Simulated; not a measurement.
Varying the input for H

The reference input for the program (plane-wave DFT with PAW):

```yaml
crystal:
  lattice:
    - [5.1702470185, 0.0, 0.0]
    - [-2.5851235093, 4.4775652619, 0.0]
    - [0.0, 0.0, 3.849525]
  atoms:
    - { symbol: H, position: [0.33333333, 0.66666667, 0.25], spin: 1.0 }
    - { symbol: H, position: [0.66666667, 0.33333333, 0.75], spin: 1.0 }
basis:
  ecutwfc: 420
kpoints:
  mp_grid: { grid: [3, 3, 4] }
hamiltonian:
  xc: pbe
scf:
  occupations: { method: gaussian, width: 0.1 }
  lower_state_search: "off"
output:
  forces: true
  stress: true
  eigenvalues: true
  populations: true
magnetization:
  spin_polarized: true
```

Command:

```bash
dft run input.yaml --threads 1 --pin off --max-ram 1331MiB --backend cpu --events-out ev --progress --plain --runs-dir out
```

The run converges in 9 SCF iterations on 9 irreducible k-points: pressure 0.14 GPa, gap on the sampled k-points 6.61 eV, cell moment 2.00 μB. It warns that not every printed level is settled; that the state wasn't tested for a lower one.

These settings were drawn at random to show what each does; none of the numbers is a converged property of the crystal. Each trial's input is given as a difference from the reference's; energies are extrapolated to zero smearing where there is one, and pressure is positive in compression.

**Question.** Trial 1:

```diff
 crystal:
   atoms:
-    - { symbol: H, position: [0.33333333, 0.66666667, 0.25], spin: 1.0 }
-    - { symbol: H, position: [0.66666667, 0.33333333, 0.75], spin: 1.0 }
+    - { symbol: H, position: [0.3333333333, 0.6666666667, 0.25], spin: 1.03 }
+    - { symbol: H, position: [0.6666666667, 0.3333333333, 0.75], spin: 1.03 }
 basis:
+  ecutrho_ratio: 12
 hamiltonian:
-  xc: pbe
+  xc: lda
```

What does the program give?

**Answer.** The run converges in 16 SCF iterations on 9 irreducible k-points: pressure -0.09 GPa, gap on the sampled k-points 2.29 eV, cell moment 2.00 μB. It warns that the state wasn't tested for a lower one.

**Question.** Trial 2:

```diff
 crystal:
   atoms:
-    - { symbol: H, position: [0.33333333, 0.66666667, 0.25], spin: 1.0 }
-    - { symbol: H, position: [0.66666667, 0.33333333, 0.75], spin: 1.0 }
+    - { symbol: H, position: [0.3333333333, 0.6666666667, 0.25] }
+    - { symbol: H, position: [0.6666666667, 0.3333333333, 0.75] }
 hamiltonian:
-  xc: pbe
+  xc: revpbe
 scf:
-  lower_state_search: "off"
+  convergence: { dr2_threshold: "1e-11 eV" }
 output:
-  forces: true
-  stress: true
+  forces: false
+  stress: false
-  populations: true
-magnetization:
-  spin_polarized: true
```

What does the program give?

**Answer.** The run converges in 7 SCF iterations on 9 irreducible k-points: no gap.

**Question.** Trial 3:

```diff
 crystal:
   lattice:
-    - [5.1702470185, 0.0, 0.0]
-    - [-2.5851235093, 4.4775652619, 0.0]
-    - [0.0, 0.0, 3.849525]
+    - [5.304598824, 0.0, 0.0]
+    - [-2.652299412, 4.5939173385, 0.0]
+    - [0.0, 0.0, 3.9495570937]
   atoms:
-    - { symbol: H, position: [0.33333333, 0.66666667, 0.25], spin: 1.0 }
-    - { symbol: H, position: [0.66666667, 0.33333333, 0.75], spin: 1.0 }
+    - { symbol: H, position: [0.3333333333, 0.6666666667, 0.25] }
+    - { symbol: H, position: [0.6666666667, 0.3333333333, 0.75] }
 kpoints:
-  mp_grid: { grid: [3, 3, 4] }
+  mp_grid: { kspacing: 0.78 }
 scf:
-  lower_state_search: "off"
+  convergence: { dr2_threshold: "1e-10 eV" }
+  max_iter: 87
 output:
-  populations: true
+accuracy: normal
 magnetization:
+  per_species: { Fe: 2.0 }
```

What happens?

**Answer.** The program refuses the input:

```text
Error: YAML parse error: error: line 23 column 1: unknown variant `normal`, expected one of low, medium, high
```

Next try, with these keys changed back:

```diff
-accuracy: normal
```

The run converges in 6 SCF iterations on 4 irreducible k-points: energy 857 meV per atom above the reference, pressure -1.24 GPa, cell moment 0.00 μB. It warns that no starting moments were given.

**Question.** Trial 4:

```diff
 crystal:
   atoms:
-    - { symbol: H, position: [0.33333333, 0.66666667, 0.25], spin: 1.0 }
-    - { symbol: H, position: [0.66666667, 0.33333333, 0.75], spin: 1.0 }
+    - { symbol: H, position: [0.3333333333, 0.6666666667, 0.25] }
+    - { symbol: H, position: [0.6666666667, 0.3333333333, 0.75] }
 scf:
-  lower_state_search: "off"
 output:
-  populations: true
 magnetization:
+  initial_magnetization: 0.0
+  spin_locking: { lock_magnetization: hard }
```

What happens?

**Answer.** The run converges in 5 SCF iterations on 9 irreducible k-points: energy 808 meV per atom above the reference, pressure -1.58 GPa, no gap, cell moment 0.00 μB. It warns that no starting moments were given; that the SCF threshold is loose for the stress.

**Question.** Trial 5:

```diff
 crystal:
   atoms:
-    - { symbol: H, position: [0.33333333, 0.66666667, 0.25], spin: 1.0 }
-    - { symbol: H, position: [0.66666667, 0.33333333, 0.75], spin: 1.0 }
+    - { symbol: H, position: [0.3333333333, 0.6666666667, 0.25], spin: 1.03 }
+    - { symbol: H, position: [0.6666666667, 0.3333333333, 0.75], spin: 1.03 }
 kpoints:
-  mp_grid: { grid: [3, 3, 4] }
+  mp_grid: { grid: [3, 4, 1] }
 hamiltonian:
-  xc: pbe
+  xc: blyp
```

What happens?

**Answer.** The run converges in 17 SCF iterations on 7 irreducible k-points: pressure -0.60 GPa, gap on the sampled k-points 3.99 eV, cell moment 2.00 μB. It warns that the state wasn't tested for a lower one; that the mesh lowers the symmetry.

**Question.** Trial 6 (volume scaled):

```diff
 crystal:
   lattice:
-    - [5.1702470185, 0.0, 0.0]
-    - [-2.5851235093, 4.4775652619, 0.0]
-    - [0.0, 0.0, 3.849525]
+    - [4.9052812861, 0.0, 0.0]
+    - [-2.4526406431, 4.2480982065, 0.0]
+    - [0.0, 0.0, 3.6522438629]
   atoms:
-    - { symbol: H, position: [0.33333333, 0.66666667, 0.25], spin: 1.0 }
-    - { symbol: H, position: [0.66666667, 0.33333333, 0.75], spin: 1.0 }
+    - { symbol: H, position: [0.3333333333, 0.6666666667, 0.25], spin: 1.03 }
+    - { symbol: H, position: [0.6666666667, 0.3333333333, 0.75], spin: 1.03 }
```

What happens?

**Answer.** The run converges in 9 SCF iterations on 9 irreducible k-points: energy 8.34 meV per atom above the reference, pressure 0.28 GPa, gap on the sampled k-points 6.49 eV, cell moment 2.00 μB. It warns that not every printed level is settled; that the state wasn't tested for a lower one.

**Question.** Trial 7:

```diff
 crystal:
   atoms:
-    - { symbol: H, position: [0.33333333, 0.66666667, 0.25], spin: 1.0 }
-    - { symbol: H, position: [0.66666667, 0.33333333, 0.75], spin: 1.0 }
+    - { symbol: H, position: [0.3333333333, 0.6666666667, 0.25], spin: 1.03 }
+    - { symbol: H, position: [0.6666666667, 0.3333333333, 0.75], spin: 1.03 }
 basis:
-  ecutwfc: 420
+  ecutwfc: 350
```

What does the program give?

**Answer.** The run converges in 9 SCF iterations on 9 irreducible k-points: energy 6.42 meV per atom above the reference, pressure 0.15 GPa, gap on the sampled k-points 6.61 eV, cell moment 2.00 μB. It warns that the cutoff lies under the recommended one, 420 eV for these potentials; that not every printed level is settled; that the state wasn't tested for a lower one.

**Question.** Trial 8:

```diff
 crystal:
   atoms:
-    - { symbol: H, position: [0.33333333, 0.66666667, 0.25], spin: 1.0 }
-    - { symbol: H, position: [0.66666667, 0.33333333, 0.75], spin: 1.0 }
+    - { symbol: H, position: [0.3333333333, 0.6666666667, 0.25], spin: 1.03 }
+    - { symbol: H, position: [0.6666666667, 0.3333333333, 0.75], spin: 1.03 }
 basis:
-  ecutwfc: 420
+  ecutwfc: "15 Ry"
 scf:
-  occupations: { method: gaussian, width: 0.1 }
+  occupations: { method: cold }
+  n_extra_bands: 3
```

What does the program give?

**Answer.** The run converges in 9 SCF iterations on 9 irreducible k-points: energy 114 meV per atom above the reference, pressure 0.11 GPa (unreliable at so low a cutoff), gap on the sampled k-points 6.54 eV, cell moment 2.00 μB. It warns that the cutoff lies under the recommended one, 420 eV for these potentials; that not every printed level is settled; that the state wasn't tested for a lower one.

Wall time of the runs with 2 atoms in the input, where recorded: revPBE single point, 0.84 s; PBE single point (6 runs), 0.87 to 5.3 s each; BLYP single point, 5.3 s; LDA single point, 7 s. They ran on one thread (processor not recorded). This isn't a like-for-like benchmark. The program was a development build.
